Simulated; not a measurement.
Wanted: the native input for a run.

```
Task                                : band structure
Functional                          : PBEsol
Potentials or basis                 : built-in PAW
Cutoff                              : 420 eV (not typed: the program's choice for these potentials)
k mesh                              : 7 × 7 × 7
Occupations                         : fermi-dirac, width 0.05 eV
Spin                                : no spin polarisation
Path                                : [["G", "X", "M", "G", "R", "X"], ["M", "R"]]
Points for each segment of the path : 14
```

The system is SnPt3.

```
CELL_PARAMETERS angstrom
4.00000 0.00000 0.00000
0.00000 4.00000 0.00000
0.00000 0.00000 4.00000
ATOMIC_POSITIONS crystal
Pt 0.50000 0.50000 0.00000
Pt 0.50000 0.00000 0.50000
Pt 0.00000 0.50000 0.50000
Sn 0.00000 0.00000 0.00000
```

The input as run:

input.yaml

```yaml
crystal:
  lattice:
    - [4.0, 0.0, 0.0]
    - [0.0, 4.0, 0.0]
    - [0.0, 0.0, 4.0]
  atoms:
    - { symbol: Pt, position: [0.5, 0.5, 0.0] }
    - { symbol: Pt, position: [0.5, 0.0, 0.5] }
    - { symbol: Pt, position: [0.0, 0.5, 0.5] }
    - { symbol: Sn, position: [0.0, 0.0, 0.0] }
hamiltonian:
  xc: pbesol
  pseudopotentials: { kind: paw }
kpoints:
  mp_grid: { grid: [7, 7, 7] }
  band_path:
    path:
      - [[0.0, 0.0, 0.0], [0.0, 0.5, 0.0], [0.5, 0.5, 0.0], [0.0, 0.0, 0.0], [0.5, 0.5, 0.5], [0.0, 0.5, 0.0]]
      - [[0.5, 0.5, 0.0], [0.5, 0.5, 0.5]]
    npoints: 14
scf:
  occupations: { method: fermi_dirac, width: 0.05 }
  n_extra_bands: 10
output:
  forces: true
  stress: true
  eigenvalues: true
  fatbands: true
```

Potentials or basis: built-in PAW.

Launch:

```console
$ dft run input.yaml --threads 2 --pin off --max-ram 5632MiB --backend cpu --events-out ev --progress --plain --runs-dir out
```

It gave:

The pressure is 1.1 GPa and the band gap on the k mesh is none (metal or under the smearing width).

Caveat: spin-orbit coupling is left out, which moves the levels of the heavy elements; the PAW data sets come from PBE, with cores solved anew for the run's functional, which leaves a small shift of forces and pressure.

It took 8.1 s on 2 threads of Arm Neoverse V1, on a shared host, peak memory 0.38 GiB.
